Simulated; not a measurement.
Input and command of a calculation (plane waves; scalar-relativistic PAW potentials unless the input names others):

```yaml
crystal:
  lattice:
    - [0.2747307082, 0.0, -5.6051095939]
    - [-3.9643020236, 0.0, -0.1970743489]
    - [0.0, 11.6041653747, 0.0]
  atoms:
    - { symbol: Ag, position: [0.7496128364, 0.7496524541, 0.9403821511] }
    - { symbol: Ag, position: [0.7496128364, 0.7496524541, 0.256480294] }
    - { symbol: Ag, position: [0.7496128364, 0.7496524541, 0.5984312225] }
    - { symbol: Ag, position: [0.2503871636, 0.2503475459, 0.0855048297] }
    - { symbol: Ag, position: [0.2503871636, 0.2503475459, 0.4274557582] }
    - { symbol: Ag, position: [0.2503871636, 0.2503475459, 0.7694066868] }
    - { symbol: Cl, position: [0.7502897868, 0.250054326, 0.0855048297] }
    - { symbol: Cl, position: [0.7502897868, 0.250054326, 0.4274557582] }
    - { symbol: Cl, position: [0.7502897868, 0.250054326, 0.7694066868] }
    - { symbol: Cl, position: [0.2497102132, 0.749945674, 0.9403821511] }
    - { symbol: Cl, position: [0.2497102132, 0.749945674, 0.256480294] }
    - { symbol: Cl, position: [0.2497102132, 0.749945674, 0.5984312225] }
basis:
  ecutwfc: 420
kpoints:
  mp_grid: { grid: [5, 7, 3] }
hamiltonian:
  xc: pbe
scf:
  occupations: { method: gaussian, width: 0.05 }
  convergence: { dr2_threshold: 1.0e-16 }
  max_iter: 100
output:
  forces: true
  eigenvalues: true
  stress: true
```

```bash
dft run input.yaml --threads 2 --pin off --max-ram 5120MiB --backend cpu --events-out ev --progress --plain --runs-dir out
```

Abridged log:
```
Basis set: ecut = 420 eV, 5103 PW (Γ), exchange–correlation on 80×54×160 points (8 copies of the dense FFT grid, shifted against one another)
Bands: 94, of which v1, the nominal top of the filled ones, is band 78 counted from 1 (77 counted from 0)
Symmetry: 2 space group operations
k-points: 53 of 105
SCF iter   1: F=—  HF=-52025.238311 eV  |F-HF|=—  |Δ(HF+E_count)|=         —  Δρ=6.79e-4  dr2=1.41e-3  ethr=1.77e-3  ⟨swp⟩=5.7  Hψ=16333  notcnv=0  defer=53
SCF iter   2: F=—  HF=-52025.243118 eV  |F-HF|=—  |Δ(HF+E_count)|=   4.81e-3  Δρ=3.20e-4  dr2=3.56e-4  ethr=9.06e-7  ⟨swp⟩=3.2  Hψ=11778  notcnv=0  defer=249
SCF iter   3: F=—  HF=-52025.243173 eV  |F-HF|=—  |Δ(HF+E_count)|=   5.47e-5  Δρ=1.01e-4  dr2=4.80e-5  ethr=2.28e-7  ⟨swp⟩=2.0  Hψ=7000  notcnv=0  defer=93
automatic band count: iteration 3 solves 90 bands in place of 94: the levels show a gap, and the empty bands left out lie too high to hold charge; the band table lists the bands solved (type scf.n_extra_bands for more)
SCF iter   4: F=—  HF=-52025.243337 eV  |F-HF|=—  |Δ(HF+E_count)|=   1.65e-4  Δρ=4.36e-5  dr2=7.51e-6  ethr=3.08e-8  ⟨swp⟩=2.0  Hψ=7000  notcnv=0  defer=93
SCF iter   5: F=—  HF=-52025.243396 eV  |F-HF|=—  |Δ(HF+E_count)|=   5.81e-5  Δρ=1.66e-5  dr2=9.67e-7  ethr=4.82e-9  ⟨swp⟩=2.0  Hψ=8272  notcnv=0  defer=93
SCF iter   6: F=—  HF=-52025.243396 eV  |F-HF|=—  |Δ(HF+E_count)|=   2.84e-7  Δρ=5.79e-6  dr2=8.78e-8  ethr=6.20e-10  ⟨swp⟩=2.0  Hψ=8272  notcnv=0  defer=93
SCF iter   7: F=—  HF=-52025.243396 eV  |F-HF|=—  |Δ(HF+E_count)|=   9.28e-8  Δρ=2.19e-6  dr2=9.65e-9  ethr=5.63e-11  ⟨swp⟩=2.0  Hψ=8272  notcnv=0  defer=93
SCF iter   8: F=—  HF=-52025.243396 eV  |F-HF|=—  |Δ(HF+E_count)|=   7.04e-9  Δρ=6.72e-7  dr2=9.71e-10  ethr=6.18e-12  ⟨swp⟩=2.0  Hψ=7954  notcnv=0  defer=93
SCF iter   9: F=—  HF=-52025.243396 eV  |F-HF|=—  |Δ(HF+E_count)|=   1.03e-9  Δρ=1.56e-7  dr2=8.53e-11  ethr=6.22e-13 (applied; sched 1.00e-12)  ⟨swp⟩=2.0  Hψ=7954  notcnv=0  defer=101
SCF iter  10: F=—  HF=-52025.243396 eV  |F-HF|=—  |Δ(HF+E_count)|=  1.09e-10  Δρ=5.02e-8  dr2=8.19e-12  ethr=5.47e-14 (applied; sched 1.00e-12)  ⟨swp⟩=2.0  Hψ=7219  notcnv=0  defer=307
SCF iter  11: F=—  HF=-52025.243396 eV  |F-HF|=—  |Δ(HF+E_count)|=  1.46e-11  Δρ=1.55e-8  dr2=9.03e-13  ethr=5.25e-15 (applied; sched 1.00e-12)  ⟨swp⟩=2.0  Hψ=7223  notcnv=0  defer=314
SCF iter  12: F=—  HF=-52025.243396 eV  |F-HF|=—  |Δ(HF+E_count)|=  2.18e-11  Δρ=4.35e-9  dr2=6.11e-14  ethr=5.79e-16 (applied; sched 1.00e-12)  ⟨swp⟩=2.0  Hψ=7232  notcnv=0  defer=314
SCF iter  13: F=—  HF=-52025.243396 eV  |F-HF|=—  |Δ(HF+E_count)|=  1.46e-11  Δρ=2.13e-9  dr2=1.09e-14  ethr=3.92e-17 (applied; sched 1.00e-12)  ⟨swp⟩=2.0  Hψ=7636  notcnv=0  defer=314
SCF iter  14: F=—  HF=-52025.243396 eV  |F-HF|=—  |Δ(HF+E_count)|=    0.00e0  Δρ=1.08e-9  dr2=2.74e-15  ethr=7.01e-18 (applied; sched 1.00e-12)  ⟨swp⟩=2.0  Hψ=8376  notcnv=0  defer=314
SCF iter  15: F=—  HF=-52025.243396 eV  |F-HF|=—  |Δ(HF+E_count)|=    0.00e0  Δρ=3.58e-10  dr2=3.32e-16  ethr=1.76e-18 (applied; sched 1.00e-12)  ⟨swp⟩=2.0  Hψ=8378  notcnv=0  defer=314
SCF iter  16: F=-52025.243396 eV  HF=-52025.243396 eV  |F-HF|=1.46e-11  |Δ(HF+E_count)|=  1.46e-11  Δρ=9.52e-11  dr2=3.59e-17  ethr=1.00e-12  ⟨swp⟩=6.3  Hψ=11703  notcnv=0
SCF 1 converged in 16 iterations: F = -52025.243396 eV  dr2 = 3.59e-17
SCF converged after 16 iterations
Free energy (F): -52025.243396 eV
Harris-Foulkes:  -52025.243396 eV  (|F-HF|=1.46e-11)
Internal energy: -52025.243396 eV  (E = F + TS)
E sigma→0 (E₀):  -52025.243396 eV
Fermi energy:    8.421070 eV
--- Forces (eV/Å), atoms counted from 1 ---
  atom   1  Ag    -0.00509323    -0.40396237    -0.00117270
  atom   2  Ag    -0.00182039     0.08408754    -0.00123366
  atom   3  Ag    -0.00177305     0.01140502    -0.00143297
  atom   4  Ag     0.00509323     0.40396237     0.00117270
  atom   5  Ag     0.00177305    -0.01140502     0.00143297
  atom   6  Ag     0.00182039    -0.08408754     0.00123366
  atom   7  Cl     0.00511250     0.51282253     0.00190119
  atom   8  Cl     0.00182061    -0.01561041     0.00270092
  atom   9  Cl     0.00213429    -0.12939733     0.00279628
  atom  10  Cl    -0.00511250    -0.51282253    -0.00190119
  atom  11  Cl    -0.00213429     0.12939733    -0.00279628
  atom  12  Cl    -0.00182061     0.01561041    -0.00270092
--- Stress (GPa, compression-positive) ---
        1.659224       0.005467       0.028528
        0.005467       1.638729      -0.000783
        0.028528      -0.000783       1.004394
  P = ⅓ Tr σ = 1.4341 GPa (14.341 kbar)
```

One setting here is needlessly strict: a threshold far tighter than needed (scf.convergence.dr2_threshold: not typed → 1e-16). It leaves the result as it was and can only cost iterations: the run converged in 16 SCF iterations (reference: 6) with an energy at zero smearing within 0.01 meV/atom of the reference's, pressure 1.43 GPa, largest force 0.513 eV/Å, gap on the mesh 0.85 eV. A reference run from the same start on usual settings converged with pressure 1.43 GPa, largest force 0.513 eV/Å, gap on the mesh 0.85 eV.

It took 59 s on 2 threads of Arm Neoverse V1, on a shared host, peak memory 1.1 GiB.